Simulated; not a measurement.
## NaI: the effect of functional

NaI:

```
I Na
1.0
     0.00000    3.17033    3.17033
     3.17033    0.00000    3.17033
     3.17033    3.17033    0.00000
I Na
1 1
Direct
  0.50000 0.50000 0.50000
  0.00000 0.00000 0.00000
```

The cell isn't the ideal one: volume scaled by 0.94.

Alike in all runs:

* Program: an electronic-structure code
* Task: single point
* Potentials or basis: all-electron LAPW, scalar-relativistic
* Cutoff: 141 eV (chosen from the basis error)
* Basis error allowed: 0.001 eV/atom
* k mesh: 7 × 7 × 7
* Occupations: fermi-dirac, width 0.05 eV
* Spin: no spin polarisation

```tsv
functional	gap on the mesh (eV)	pressure (GPa)
LDA	3.50	-0.7
PBEsol	3.67	0.5
r2SCAN	?	?
```

Q: What does the run with functional r2SCAN give?

A: gap on the mesh 4.63 eV; pressure 1.1 GPa.

Caveats: spin-orbit coupling is left out, which moves the levels of the heavy elements.

Time and hardware: 3 timed runs behind this (inputs of 2 atoms) needed 2.8 to 4.2 s of wall time each, on one thread of Arm Neoverse V2. The hosts were shared, so the times are rough. The program was a development build.
